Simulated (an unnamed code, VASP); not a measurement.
# Two plane-wave programs on Sr3SnO

INCAR

```
SYSTEM = Sr3SnO
PREC     = Accurate       ! precision mode
ENCUT    = 600            ! plane-wave cutoff, eV
EDIFF    = 1E-6           ! SCF threshold, eV
ISMEAR   = -1             ! smearing method
SIGMA    = 0.05           ! smearing width, eV
LREAL    = .False.        ! projectors in reciprocal space
LASPH    = .True.         ! aspherical terms in the spheres
NELM     = 60             ! most SCF steps
ALGO     = Normal         ! electronic algorithm
ISIF     = 3              ! what is computed and relaxed
LWAVE    = .False.        ! write WAVECAR
LCHARG   = .False.        ! write CHGCAR
GGA      = RP             ! functional
IVDW     = 13             ! dispersion correction
IBRION   = 2              ! ionic algorithm
NSW      = 40             ! ionic steps
EDIFFG   = -0.01          ! ionic threshold
```

KPOINTS

```
Automatic mesh
0
Gamma
  5 5 5
  0 0 0
```

The input POSCAR:

```
Sr3SnO
1.0
    5.1200000000      0.0000000000      0.0000000000
    0.0000000000      5.1200000000      0.0000000000
    0.0000000000      0.0000000000      5.1200000000
Sn Sr O
1 3 1
Direct
    0.0000000000      0.0000000000      0.0000000000
    0.5000000000      0.5000000000      0.0000000000
    0.5000000000      0.0000000000      0.5000000000
    0.0000000000      0.5000000000      0.5000000000
    0.5000000000      0.5000000000      0.5000000000
```

The input input.yaml:

```yaml
crystal:
  lattice:
    - [5.12, 0.0, 0.0]
    - [0.0, 5.12, 0.0]
    - [0.0, 0.0, 5.12]
  atoms:
    - { symbol: Sn, position: [0.0, 0.0, 0.0] }
    - { symbol: Sr, position: [0.5, 0.5, 0.0] }
    - { symbol: Sr, position: [0.5, 0.0, 0.5] }
    - { symbol: Sr, position: [0.0, 0.5, 0.5] }
    - { symbol: O, position: [0.5, 0.5, 0.5] }
hamiltonian:
  xc: rpbe
  pseudopotentials: { kind: paw }
  dispersion: d4
kpoints:
  mp_grid: { grid: [5, 5, 5] }
scf:
  occupations: { method: fermi_dirac, width: 0.05 }
output:
  forces: true
  stress: true
relax:
  f_tol: 0.01
  max_steps: 40
  cell: { stress_tol: 0.05 }
```

Alike in both runs: task relaxation of cell and atoms; functional RPBE; dispersion D4; k mesh 5 × 5 × 5; occupations fermi-dirac, width 0.05 eV; no spin polarisation.

|  | VASP | unnamed code |
| --- | --- | --- |
| version | VASP 6.6.1 | unnamed code |
| potentials or method | VASP PAW PBE potentials, release 64 (Sn_d, Sr_sv, O) | unnamed-code PAW |
| plane-wave cutoff (eV) | 600 | 420 |
| valence electrons in the cell | 50 | 50 |

VASP gave:

| Item | Value |
| --- | --- |
| relaxed volume (Å³/atom) | 27.78 |
| relaxed cell length with the largest relative difference (Å) | 5.179 |
| energy change over the relaxation (meV/atom) | -4 |

Estimate the unnamed code's values.

relaxed volume (Å³/atom): 27.66; relaxed cell length with the largest relative difference (Å): 5.172; energy change over the relaxation (meV/atom): -3.

Caveats: the PAW data sets were made with another functional, which shifts forces and pressure a little (VASP); pairwise dispersion overbinds metals, which lowers pressure and volume (VASP); the plane-wave basis is chosen anew once the cell has moved, so the energies of steps on either side of that aren't comparable (unnamed code); the PAW data sets come from PBE, with cores solved anew for the run's functional, which leaves a small shift of forces and pressure (unnamed code). Zero-point motion and thermal expansion aren't in these numbers.

Cost of the runs:

|  | VASP | unnamed code |
| --- | --- | --- |
| wall time | not given | 14 s |
| run on | 1 core | 2 threads |
| processor | Intel Xeon Platinum 8488C (Sapphire Rapids) | Intel Xeon at 2.5 GHz (Skylake/Cascade Lake) |
| launch command | `mpirun -np 1 vasp_std > vasp.out` | `dft run input.yaml --threads 2 --pin off --max-ram 5632MiB --backend cpu --events-out ev --progress --plain --runs-dir out` |

Each run was timed once on a host shared with other jobs, which can slow it. The unnamed code's time covers its whole relaxation, of 4 steps. The unnamed code was a development build.
